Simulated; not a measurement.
## Ga under changes of volume

One of the cells (18.685 Å³/atom); the others are scaled copies at fixed shape and fractional positions:

```
Ga
1.0
     1.45000   -4.06500    0.00000
     1.45000    4.06500    0.00000
     0.00000    0.00000    3.17000
Ga
2
Cartesian
  1.4500 2.9837 2.3775
  1.4500 -2.9837 0.7925
```

This isn't the form of Ga at room conditions, which is orthorhombic.

| Quantity | Value |
| --- | --- |
| Program | unnamed code |
| Functional | r2SCAN |
| Potentials or basis | all-electron LAPW, scalar-relativistic |
| Cutoff | 257 eV (chosen from the basis error) |
| Basis error allowed | 0.001 eV/atom |
| k mesh | 10 × 10 × 8 |
| Occupations | fermi-dirac, width 0.05 eV |
| Spin | no spin polarisation |

| volume (Å³/atom) | energy over the lowest point (meV/atom) | pressure (GPa) | largest force (eV/Å) |
| --- | --- | --- | --- |
| 17.564 | ? | ? | ? |
| 17.937 | 0.23 | 0.7 | 0.258 |
| 18.311 | 0.00 | -0.5 | 0.250 |
| 18.685 | 2.55 | -1.7 | 0.244 |
| 19.058 | 7.61 | -2.7 | 0.238 |
| 19.432 | 14.93 | -3.6 | 0.232 |
| 19.806 | 24.24 | -4.3 | 0.226 |

Problem. What does the run at 17.564 Å³/atom give?

Solution. Energy over the lowest point 3.58 meV/atom; pressure 2.2 GPa; largest force 0.270 eV/Å.

Worked out: A Birch-Murnaghan fit of order 3 (a polynomial in V^(-2/3)) to the other rows has its minimum at 18.15 Å³/atom with B0 = V·E''(V) = 61 GPa and B' = 4.4 at fixed shape and positions, which overstates the stiffness. It gives 3.59 meV/atom at 17.564 Å³/atom, against the run's 3.58, and -dE/dV = 2.2 GPa, against 2.2.

Energies are extrapolated to zero smearing.

Run times: 7 timed runs behind this (r2SCAN single point; inputs of 2 atoms) needed 33 to 36 s of wall time each (median 34 s), on one thread of Arm Neoverse V2. Launch command: `dft run input.yaml --threads 1 --pin off --max-ram 3072MiB --backend cpu --events-out ev --progress --plain --runs-dir out`. The hosts were shared, so the times are rough. The program was a development build.
